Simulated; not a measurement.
This is a relaxation of cell and atoms with a plane-wave code on LaN (started from an entry of an open crystallographic database); the level of theory is LDA. It starts from the PBE minimum.

```yaml
crystal:
  lattice:
    - [0.0, 2.6546196587, 2.6546196587]
    - [2.6546196587, 0.0, 2.6546196587]
    - [2.6546196587, 2.6546196587, 0.0]
  atoms:
    - { symbol: La, position: [0.0, 0.0, 0.0] }
    - { symbol: "N", position: [0.5, 0.5, 0.5] }
kpoints:
  mp_grid: { grid: [8, 8, 8] }
hamiltonian:
  xc: lda
scf:
  occupations: { method: fermi_dirac, width: 0.02 }
relax:
  f_tol: 0.005
  cell: {}
```

Some lines of the output have been replaced by numbered gaps.
```
Pseudopotential: La, paw, valence charge 11, recommended cutoff 420 eV (normal)
Pseudopotential: N, paw, valence charge 5, recommended cutoff 420 eV (normal)
Functional definition: SPW92
Crystal: 2 atoms, lattice volume = 37.414 Å³
Basis set: ecut = 420 eV, 725 PW (Γ)
Bands: 12, of which v1, the nominal top of the filled ones, is band 8 counted from 1 (7 counted from 0)
Symmetry: 48 space group operations
Space group: Fm-3m (ITA 225)
k-points: 29 of 512
relax step 1: F+E_penalty+E_count = -6452.72720303 eV  P = -6.670 GPa  Ω = 37.414 Å³
--- Relaxed structure (6 steps of the walk, 5 accepted, 2 SCFs on fresh bases) ---
[1]
```

**Question.** Give the withheld lines. They hold the relaxed structure.

**Answer.**
```
[1]
  F+E_penalty+E_count = -6452.76944027 eV
  cell:  # Å, volume = 35.4305 Å³
    - [0.000000, 2.606849, 2.606849]
    - [2.606849, 0.000000, 2.606849]
    - [2.606849, 2.606849, 0.000000]
  atoms:
    - { symbol: La, position: [0.000000, 0.000000, 0.000000] }
    - { symbol: N, position: [0.500000, 0.500000, 0.500000] }
```
Only the leading digits can be foreseen; the rest is this run's record.

Command: `dft run input.yaml --threads 2 --pin off --max-ram 2211MiB --backend cpu --events-out ev --progress --plain --runs-dir out`. It took 8.4 s on 2 threads of Arm Neoverse N1, with other jobs on the host; peak host memory 0.3 GiB.

No spin polarisation and no zero-point or thermal motion.

The runs are scalar-relativistic, without spin-orbit coupling.
